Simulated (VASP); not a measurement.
## LiBr (strained measured structure): one r²SCAN single-point calculation in two programs

```cif
data_structure
_symmetry_space_group_name_H-M 'P 1'
_symmetry_Int_Tables_number 1
_cell_length_a 3.8751
_cell_length_b 3.8751
_cell_length_c 3.7658
_cell_angle_alpha 60.928
_cell_angle_beta 60.928
_cell_angle_gamma 61.848
_cell_volume 41.09
loop_
_atom_site_label
_atom_site_type_symbol
_atom_site_fract_x
_atom_site_fract_y
_atom_site_fract_z
_atom_site_occupancy
Li1 Li 0.00000 0.00000 0.00000 1
Br1 Br 0.50000 0.50000 0.50000 1
```

The two codes use different PAW datasets and cutoffs. VASP's cell holds 10 valence electrons and the unnamed code's 10. The unnamed code's stress includes a Pulay correction; VASP's doesn't.

Cutoffs: 520 eV in VASP, 500 eV in the unnamed code. k meshes: 8×8×8 and 8×8×8.

```tsv
	VASP	unnamed code
gap between bands v and c	5.73 eV	5.67 eV
least direct gap	5.73 eV	5.67 eV
pressure	-0.3 GPa	0.1 GPa
```

Band v is the last that the valence electrons fill when counted band by band, and c is the next. Levels in eV from the top of v, the unnamed code:

```json
{"point": "Γ", "v−1": "-0.20", "v": "0.00", "c": "5.67", "c+1": "10.61"}
{"point": "X", "v−1": "-1.37", "v": "-1.36", "c": "6.83", "c+1": "7.53"}
{"point": "K", "v−1": "-1.99", "v": "-1.30", "c": "6.96", "c+1": "9.73"}
{"point": "L", "v−1": "-0.62", "v": "-0.51", "c": "6.08", "c+1": "8.39"}
{"point": "W", "v−1": "-2.39", "v": "-1.36", "c": "8.59", "c+1": "9.22"}
```

VASP:

```
point    v−1      v     c    c+1
    Γ  -0.20   0.00  5.73  10.60
    X  -1.37  -1.36  6.92   7.53
    K  -1.98  -1.30  7.00   9.77
    L  -0.62  -0.51  6.06   8.37
    W  -2.39  -1.35  8.68   9.19
```

Cost: the r2SCAN single point behind this (2 atoms in its input) needed 3.4 min (wall time) on one MPI rank of Intel Xeon Platinum 8488C. The command was `mpirun -np 1 vasp_std`. The host was shared with other jobs.
